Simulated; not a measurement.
# BAs: how well frozen cores do

Does the method matter for BAs? The same cell, functional and mesh are run with all-electron LAPW, PAW with frozen cores and datasets made for this crystal.

Program: an electronic-structure code. Level of theory: DFT PBE, scalar-relativistic. These are calculated values, not measurements.

1 further run of the same task is left out (set aside as unsound or not needed).

## Step 1: The starting structure

It takes space group F-43m (No. 216, cubic). The conventional cell has a = 4.809 Å, b = 4.809 Å, c = 4.809 Å, α = 90.00°, β = 90.00°, γ = 90.00°. B (site symmetry -43m) has 4 As at 2.08 Å as nearest neighbours. Around As (site symmetry -43m) lie 4 B at 2.08 Å.

Coordinates:

```xyz
2
Lattice="0.0000 2.4047 2.4047 2.4047 0.0000 2.4047 2.4047 2.4047 0.0000" Properties=species:S:1:pos:R:3 pbc="T T T"
B     0.0000    0.0000    0.0000
As    1.2023    1.2023    1.2023
```

The structure (zincblende type) was typed from a prototype and relaxed by PAW; whether it is the ground state wasn't tested.

Atoms are numbered in the order of the input: B1, As2.

## Step 2: All-electron LAPW

The input, input.yaml:

```yaml
crystal:
  lattice:
    - [0.0, 2.4046586295, 2.4046586295]
    - [2.4046586295, 0.0, 2.4046586295]
    - [2.4046586295, 2.4046586295, 0.0]
  atoms:
    - { symbol: B, position: [0.0, 0.0, 0.0] }
    - { symbol: As, position: [0.25, 0.25, 0.25] }
kpoints:
  mp_grid: { grid: [15, 15, 15] }
  band_path:
    path:
      - [0.0, 0.0, 0.0]
      - [-0.5, -0.5, 0.0]
      - [-0.375, -0.375, 0.25]
      - [-0.375, 0.0, 0.375]
      - [0.0, 0.0, 0.0]
      - [0.0, 0.0, 0.5]
      - [-0.5, -0.25, 0.25]
      - [-0.5, -0.5, 0.0]
    npoints: 8
scf:
  occupations: { method: fermi_dirac, width: 0.08 }
hamiltonian:
  xc: pbe
  pseudopotentials: { kind: all_electron, lapw: { basis_error: 0.00025 } }
output:
  forces: true
  stress: true
  eigenvalues: true
  fatbands: true
  populations: true
  dos: { projected: true, de: 0.2, e_range: [-14, 8] }
```

## Step 3: PAW with frozen cores

input.yaml: that of step 2 with these lines changed.

```diff
@@ -25,3 +25,3 @@
   xc: pbe
-  pseudopotentials: { kind: all_electron, lapw: { basis_error: 0.00025 } }
+  pseudopotentials: { kind: paw }
 output:
@@ -30,4 +30,5 @@
   eigenvalues: true
-  fatbands: true
+  efg: { contact_densities: true }
   populations: true
+  bader: true
   dos: { projected: true, de: 0.2, e_range: [-14, 8] }
```

## Step 4: Datasets made for this crystal

input.yaml: that of step 3 with these lines changed.

```diff
@@ -25,3 +25,3 @@
   xc: pbe
-  pseudopotentials: { kind: paw }
+  pseudopotentials: { kind: all_electron, datasets: crystal }
 output:
@@ -31,4 +31 @@
   efg: { contact_densities: true }
-  populations: true
-  bader: true
-  dos: { projected: true, de: 0.2, e_range: [-14, 8] }
```

(Steps that only read results are left out.)

Q: Predict the outcome of this session. Wanted: pressure; gap; Bader charges.

As calculated:

```
           quantity                                             value
           pressure  LAPW -0.04, PAW 0.00, crystal datasets -0.04 GPa
         gap (LAPW)                                           1.21 eV
Bader charges (PAW)                             B1 +0.12, As2 -0.12 e
```

In words: The pressure is within half a GPa of zero, so the volume is close to equilibrium at this level. The gap is 1.21 eV. It is the Kohn-Sham gap of a semilocal functional, which mostly lies below the gap found in experiment. Measured gap of BAs: 1.82 eV (indirect; 300 K; “Basic Physical Properties of Cubic Boron Arsenide”, 2019, arxiv:1911.11281). This calculation gives 1.21 eV (-33.7 %). Semilocal functionals fall short of gaps. The calculation has no temperature and no excitons, and leaves out spin-orbit coupling. The top eV of the valence band is mostly B 2p (52 % of the projected weight). The projection holds only the free atom's occupied shells (B 2s, B 2p, As 4s, As 4p in this range). In pressure, PAW differs from LAPW by +0.04 GPa and less than 0.01 eV in the gap. The price, with the outputs that each input asks for: 51 s for LAPW against 26 s for PAW, about 1.9 to one.

**Sources of the measured values.**

“Basic Physical Properties of Cubic Boron Arsenide”, 2019, arxiv:1911.11281 reports, for a bulk crystal of BAs at 300 K: band gap 1.82 eV (indirect).

Cost: 3 timed runs behind this (inputs of 2 atoms) took 14 to 51 s of wall time each, on one thread (processor not recorded). The program was a development build.
